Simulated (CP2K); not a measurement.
GaP:

```
CELL_PARAMETERS angstrom
3.84172 0.00000 0.00000
-1.92086 3.32703 0.00000
0.00000 0.00000 6.33293
ATOMIC_POSITIONS crystal
Ga 0.33333 0.66667 0.00005
Ga 0.66667 0.33333 0.50005
P 0.33333 0.66667 0.37395
P 0.66667 0.33333 0.87395
```

Measurements of this composition are mostly on another form, of space group No. 216.

Base run:

- Program: CP2K 2026.2
- Functional: PBEsol
- Potentials or basis: POTENTIAL_UZH Ga GTH-PBE-q13, P GTH-PBE-q5; TZVP-MOLOPT-PBE-GTH basis
- Density cutoff: 6123 eV
- k mesh: 8 × 8 × 4
- Occupations: fermi-dirac, width 0.05 eV
- Spin: no spin polarisation

Its results: band gap on the k mesh 1.24 eV, direct; pressure 0.4 GPa.

The run is repeated on the same cell with these changes: functional from PBEsol to PBE; eps_default from 1.0E-9 to 1.0E-10. What comes out?

Band gap on the k mesh 1.36 eV, direct; pressure 3.0 GPa.

Caveats: the basis of atomic orbitals isn't converged, which shifts pressures, moduli and gaps; the potentials were made for another functional, which shifts forces and pressure (some runs).

Wall-clock times with 4 atoms in the input: PBEsol band structure, 63 s; PBE band structure, 74 s. They ran on 2 threads of Arm Neoverse N1. Launch command: `OMP_NUM_THREADS=2 cp2k.psmp -i gap_bands.inp -o gap_bands.out`. Each time covers all that its run computed. The hosts were shared with other jobs.
